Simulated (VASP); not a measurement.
The system is ThS.

```xyz
2
Lattice="0.0000 2.8410 2.8410 2.8410 0.0000 2.8410 2.8410 2.8410 0.0000" Properties=species:S:1:pos:R:3 pbc="T T T"
Th    0.0000    0.0000    0.0000
S     2.8410    2.8410    2.8410
```

```yaml
Program: VASP 6.6.1
Task: single point
Functional: PBE
Potentials_or_basis: VASP PAW PBE potentials, release 64 (Th, S)
Cutoff: 520 eV
k_mesh: 8 × 8 × 8
Occupations: fermi-dirac, width 0.05 eV
Spin: no spin polarisation
```

On this cell: pressure 2.4 GPa; largest force zero by symmetry; band gap on the k mesh none (metal or under the smearing width).

The same run follows on a disturbed copy (atoms moved at random, drawn with an rms of 0.05 Å):

```
Th S
1.0
     0.00000    2.84100    2.84100
     2.84100    0.00000    2.84100
     2.84100    2.84100    0.00000
Th S
1 1
Cartesian
  -0.0216 -0.0645 0.0067
  2.8125 2.8644 2.8624
```

Problem. What does the disturbed cell give?

Solution. The energy (extrapolated to zero smearing) moves by +17.0 meV/atom; pressure 2.7 GPa; largest force 0.766 eV/Å; band gap on the k mesh none (metal or under the smearing width).

Forces in eV/Å, atoms in the order of the input:
```
Th  -0.058  0.753  0.124
S    0.058 -0.753 -0.124
```

Stress tensor (GPa, compression positive):
```
 2.41  0.04  0.01
 0.04  3.38 -0.08
 0.01 -0.08  2.43
```

Caveats: spin-orbit coupling is left out, which moves the levels of the heavy elements.

Run times: of two timed runs behind this (PBE single point; inputs of 2 atoms), the shorter took 19 s of wall time and the longer 2.6 min, on one MPI rank of AMD EPYC 9R45 (Zen 5). Launch command: `mpirun -np 1 vasp_std > vasp.out`. The hosts were shared, so the times are rough.
